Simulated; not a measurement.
## Calculated ¹¹⁹Sn Mössbauer parameters across compounds

Computed with an electronic-structure code: DFT, r2SCAN, plane waves and PAW, scalar-relativistic, 500 eV cutoff. Shifts against SnO₂ come from the density at the nucleus and a line fitted to measured compounds (rms miss 0.14 mm/s). The PAW files miss all-electron gradients on Sn by over 10 % at some sites. The cells come from the COD and the Materials Project (computed, not necessarily observed phases), with the atoms as given or relaxed (PBE, cell held). Calculated pressures reach 5 GPa in size and forces 0.5 eV/Å in them. Spin–orbit coupling is left out. Shifts outside the range of the fitted compounds (-0.5 to 3.2 mm/s for Sn) are extrapolations.

At most two sites a compound are listed. In Ag2SnO3 small gradients can still move by 0.1 × 10²¹ V/m² or more with the k-mesh.

```csv
compound,space group,first shell of Sn,δ (mm/s),|ΔE_Q| (mm/s)
NaTiSnP3O12,R3c,6 O at 2.01–2.05 Å,-0.38,0.06
RbSn2P3O12,R-3,6 O at 2.04–2.07 Å,-0.29,0.21
RbSn2P3O12,R-3,6 O at 2.06 Å,-0.23,0.15
Ag2SnO3,P6_322,6 O at 2.08 Å,0.16,0.24
Ag2SnO3,P6_322,6 O at 2.08 Å,0.17,0.26
SnCl4,P2_1/c,4 Cl at 2.31–2.32 Å,0.90,0.06
RbSn2Br5,I4/mcm,4 Br at 2.74–3.11 Å; also 4 Br at 3.54 Å,3.92,1.29
SnSO4,Pnma,3 O at 2.23–2.24 Å; also 7 O at 2.99–3.24 Å,3.97,1.38
```

Run times: 6 timed runs behind this (inputs of 16 to 36 atoms) needed 2.1 to 5 min of wall time each (median 3.6 min), on one thread of Arm Neoverse V1. Launch command of the longest: `dft run input.yaml --threads 1 --pin off --max-ram 2560MiB --backend cpu --events-out ev --progress --plain --runs-dir out`. The hosts were shared with other jobs. The program was a development build.
